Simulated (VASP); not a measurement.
# ZnCu (Pm-3m) in VASP: further runs, part 2 of 2

VASP 6.6.1. The steps go on from the part before.

## (4) Single point, r2SCAN

Input file INCAR:

```
SYSTEM = ZnCu
PREC     = Accurate       ! precision mode
ENCUT    = 400            ! plane-wave cutoff, eV
EDIFF    = 0.01           ! SCF threshold, eV
ISMEAR   = -1             ! smearing method
SIGMA    = 0.1            ! smearing width, eV
LREAL    = .FALSE.        ! projectors in reciprocal space
LASPH    = .TRUE.         ! aspherical terms in the spheres
NELM     = 100            ! most SCF steps
ALGO     = Normal         ! electronic algorithm
ISIF     = 2              ! what is computed and relaxed
LWAVE    = .FALSE.        ! write WAVECAR
LCHARG   = .FALSE.        ! write CHGCAR
METAGGA  = R2SCAN         ! meta-GGA
LMIXTAU  = .TRUE.       
ADDGRID  = .FALSE.
```

Input file KPOINTS:

```
regular mesh
0
G
  8 8 8
  0 0 0
```

Input file POSCAR:

```
ZnCu
1.0
    2.9450000000      0.0000000000      0.0000000000
    0.0000000000      2.9450000000      0.0000000000
    0.0000000000      0.0000000000      2.9450000000
Zn Cu
1 1
Direct
    0.5000000000      0.5000000000      0.5000000000
    0.0000000000      0.0000000000      0.0000000000
```

Potentials or basis: VASP PAW PBE potentials, release 64 (Zn, Cu).

Launch:

```console
$ cat potpaw_PBE.64/Zn/POTCAR potpaw_PBE.64/Cu/POTCAR > POTCAR
$ mpirun -np 1 vasp_std > vasp.out
```

OUTCAR:

```text
SYSTEM = ZnCu
   PREC = Accurate
   ENCUT = 400
   EDIFF = 0.01
   ISMEAR = -1
   LREAL = .FALSE.
   LASPH = .TRUE.
   NELM = 100
   ISIF = 2
   METAGGA = R2SCAN

 Found     35 irreducible k-points:

 Following reciprocal coordinates:
            Coordinates               Weight
  0.000000  0.000000  0.000000      1.000000
  0.125000  0.000000  0.000000      6.000000
  0.250000  0.000000  0.000000      6.000000
  0.375000  0.000000  0.000000      6.000000
  0.500000  0.000000  0.000000      3.000000
  0.125000  0.125000  0.000000     12.000000
   k-points           NKPTS =     35   k-points in BZ     NKDIM =     35   number of bands    NBANDS=     15
   number of dos      NEDOS =    301   number of ions     NIONS =      2
   total plane-waves  NPLWV =   8000
   dimension x,y,z NGX =    20 NGY =   20 NGZ =   20
   dimension x,y,z NGXF=    40 NGYF=   40 NGZF=   40
   ions per type =               1   1
   NGX,Y,Z   is equivalent  to a cutoff of  11.29, 11.29, 11.29 a.u.
   NGXF,Y,Z  is equivalent  to a cutoff of  22.58, 22.58, 22.58 a.u.
 SYSTEM =  ZnCu
   PREC   = accura    normal or accurate (medium, high low for compatibility)
   ISTART =      0    job   : 0-new  1-cont  2-samecut
   ICHARG =      2    charge: 1-file 2-atom 10-const
   ISPIN  =      1    spin polarized calculation?
   LNONCOLLINEAR =      F non collinear calculations
   LSORBIT =      F    spin-orbit coupling
   LASPH  =      T    aspherical Exc in radial PAW
   ENCUT  =  400.0 eV  29.40 Ry    5.42 a.u.   4.80  4.80  4.80*2*pi/ulx,y,z
   NELM   =    100;   NELMIN=  2; NELMDL= -5     # of ELM steps
   EDIFF  = 0.1E-01   stopping-criterion for ELM
   LREAL  =      F    real-space projection
   EDIFFG = 0.1E+00   stopping-criterion for IOM
   NSW    =      0    number of steps for IOM
   IBRION =     -1    ionic relax: 0-MD 1-quasi-New 2-CG
   NFREE  =      0    steps in history (QN), initial steepest desc. (CG)
   ISIF   =      2    stress and relaxation
   ISYM   =      2    0-nonsym 1-usesym 2-fastsym
   POTIM  = 0.5000    time-step for ionic-motion
   TEBEG  =    0.0;   TEEND  =   0.0 temperature during run
   PSTRESS=    0.0 pullay stress
   NELECT =      23.0000    total number of electrons
   NUPDOWN=      -1.0000    fix difference up-down
   EMIN   =  10.00;   EMAX   =-10.00  energy-range for DOS
   EFERMI =   0.00;   METHOD = LEGACY
   ISMEAR =    -1;   SIGMA  =   0.10  broadening in eV -4-tet -1-fermi 0-gaus
   EFERMI_NEDOS =   21; number of points for ismear=-14 and -15
   IALGO  =     38    algorithm
   IMIX   =      4    mixing-type and parameters
     AMIX     =   0.40;   BMIX     =  1.00
     AMIX_MAG =   1.60;   BMIX_MAG =  1.00
  volume/ion in A,a.u.               =      12.77        86.18
  Fermi-wavevector in a.u.,A,eV,Ry     =   1.580880  2.987429 34.003415  2.499180
  Thomas-Fermi vector in A             =   2.681040
   LORBIT       =      0    0 simple, 1 ext, 2 COOP (PROOUT), +10 PAW based schemes
   METAGGA = R2SCAN    functional components
   LHFCALC =     F    Hartree Fock is set to
   AEXX    =    0.0000 exact exchange contribution
   IVDW    =     0    specifies the selected vdW correction
   LEPSILON=     F    determine dielectric tensor
   LRPA    =     F    only Hartree local field effects (RPA)
 non-spin polarized calculation
  energy-cutoff  :      400.00
  volume of cell :       25.54
 maximum number of plane-waves:       480
 NGX is ok and might be reduce to    20
   NGX =  9   NGY =  9   NGZ =  9

 number of electron      22.9999959 magnetization

 Free energy of the ion-electron system (eV)
  ---------------------------------------------------
  ext. energy  EPLUGINS =         0.00000000
  ---------------------------------------------------
  free energy    TOTEN  =       -19.94791247 eV

  energy without entropy =      -19.92868262  energy(sigma->0) =      -19.93829755

 E-fermi :   5.1682     XC(G=0): -13.5514

 val. band max:        5.0186210088   @ k =   0.3750   0.2500   0.1250
 cond. band min:       5.2036699138   @ k =   0.3750   0.3750   0.1250
 fundamental gap:      0.1850489051
 Fermi energy:         5.1681755962

 k-point     1 :       0.0000    0.0000    0.0000
  band No.  band energies     occupation
      1      -5.4233      2.00000
      2      -2.7519      2.00000
      3      -2.7519      2.00000
      4      -2.0180      2.00000
      5      -2.0180      2.00000
      6      -2.0180      2.00000
      7       1.7152      2.00000
      8       1.7152      2.00000
      9       2.6219      2.00000
     10       2.6219      2.00000
     11       2.6219      2.00000
     12      11.9672      0.00000
     13      11.9672      0.00000
     14      11.9672      0.00000
     15      16.9202      0.00000

 k-point     2 :       0.1250    0.0000    0.0000
  band No.  band energies     occupation
      1      -5.1290      2.00000
      2      -2.7185      2.00000
      3      -2.6904      2.00000
      4      -2.0435      2.00000
      5      -2.0435      2.00000
      6      -2.0060      2.00000
      7       1.6999      2.00000
      8       1.7372      2.00000
      9       2.5284      2.00000
     10       2.5284      2.00000
     11       2.6116      2.00000
     12       9.6770      0.00000
     13      12.4097      0.00000
     14      12.4097      0.00000
     15      17.0802      0.00000

 k-point     3 :       0.2500    0.0000    0.0000
  band No.  band energies     occupation
      1      -4.2836      2.00000
      2      -2.6366      2.00000
      3      -2.5137      2.00000
      4      -2.1043      2.00000
      5      -2.1043      2.00000
      6      -1.9770      2.00000
      7       1.6613      2.00000
      8       1.7206      2.00000
      9       2.3197      2.00000
     10       2.3197      2.00000
     11       2.5866      2.00000
     12       6.4176      0.00001
     13      13.6576      0.00000
     14      13.6576      0.00000
     15      17.5717      0.00000

 k-point     4 :       0.3750    0.0000    0.0000
  band No.  band energies     occupation
      1      -3.1802      2.00000
      2      -2.5522      2.00000
      3      -2.1645      2.00000
      4      -2.1645      2.00000
      5      -2.0689      2.00000
      6      -1.9474      2.00000
      7       1.2222      2.00000
      8       1.6207      2.00000
      9       2.1306      2.00000
     10       2.1306      2.00000
     11       2.5614      2.00000
     12       4.0226      1.99998
     13      15.5518      0.00000
     14      15.5518      0.00000
     15      18.4082      0.00000

 k-point     5 :       0.5000    0.0000    0.0000
  band No.  band energies     occupation
      1      -2.7953      2.00000
      2      -2.5163      2.00000
      3      -2.1895      2.00000
      4      -2.1895      2.00000
      5      -1.9350      2.00000
      6      -1.0220      2.00000
      7       0.0274      2.00000
      8       1.6033      2.00000
      9       2.0569      2.00000
     10       2.0569      2.00000
     11       2.5509      2.00000
     12       3.3509      2.00000
     13      17.7099      0.00000
     14      17.7100      0.00000
     15      18.2678      0.00000

 k-point     6 :       0.1250    0.1250    0.0000
  band No.  band energies     occupation
      1      -4.8400      2.00000
      2      -2.6764      2.00000
      3      -2.6412      2.00000
      4      -2.0691      2.00000
      5      -2.0553      2.00000
      6      -2.0155      2.00000
      7       1.7100      2.00000
      8       1.7512      2.00000
      9       2.4296      2.00000
     10       2.4679      2.00000
     11       2.5940      2.00000
     12       9.8205      0.00000
     13      10.3004      0.00000
     14      12.8311      0.00000
     15      17.5904      0.00000

 [... further k-points ...]

------------------------ aborting loop because EDIFF is reached ----------------------------------------

  FORCE on cell =-STRESS in cart. coord.  units (eV):
  Direction    XX          YY          ZZ          XY          YZ          ZX
  --------------------------------------------------------------------------------------
  -------------------------------------------------------------------------------------
  Total       -5.6805102     -5.6805102     -5.6805102      0.0000000      0.0000000     -0.0000000
  in kB     -356.3215032   -356.3215032   -356.3215032      0.0000000      0.0000000     -0.0000000
  external PRESSURE =    -356.3215032 kB  Pullay stress =       0.0000000 kB

 VOLUME and BASIS-vectors are now :
 -----------------------------------------------------------------------------
  energy-cutoff  :      400.00
  volume of cell :       25.54
      direct lattice vectors                 reciprocal lattice vectors
     2.945000000  0.000000000  0.000000000     0.339558574  0.000000000  0.000000000
     0.000000000  2.945000000  0.000000000     0.000000000  0.339558574  0.000000000
     0.000000000  0.000000000  2.945000000     0.000000000  0.000000000  0.339558574

 POSITION                                       TOTAL-FORCE (eV/Angst)
 -----------------------------------------------------------------------------------
      1.47250      1.47250      1.47250         0.000000      0.000000      0.000000
      0.00000      0.00000      0.00000         0.000000      0.000000      0.000000
 -----------------------------------------------------------------------------------
    total drift:                               -0.000000      0.000000     -0.000000

  FREE ENERGIE OF THE ION-ELECTRON SYSTEM (eV)
  ---------------------------------------------------
  free  energy   TOTEN  =       -19.9479124726 eV

  energy  without entropy=      -19.9286826228  energy(sigma->0) =      -19.93829755
```

Run time: 20 s. Hardware: 1 thread of Intel Xeon Platinum 8259CL at 2.50GHz (Skylake/Cascade Lake), shared host; peak memory 0.13 GiB.

The run converged, but some of its settings lie outside the range that counts as converged, so its numbers aren't taken as properties of the crystal.

What came out:

```
Free energy            : -19.9479 eV
Pressure               : -35.6 GPa
Band gap on the k mesh : none (metal or under the smearing width)
```

Caveat: the pressure on the cell as given is tens of GPa; the PAW data sets were made with another functional, which shifts forces and pressure a little.

## (5) The reference run

An earlier run on the cell as given: functional PBE; potentials or basis VASP PAW PBE potentials, release 64 (Zn, Cu); cutoff 520 eV; k mesh 9 × 9 × 9; occupations fermi-dirac, width 0.05 eV; no spin polarisation.

- Pressure: 3.1 GPa
- Band gap on the k mesh: none (metal or under the smearing width)
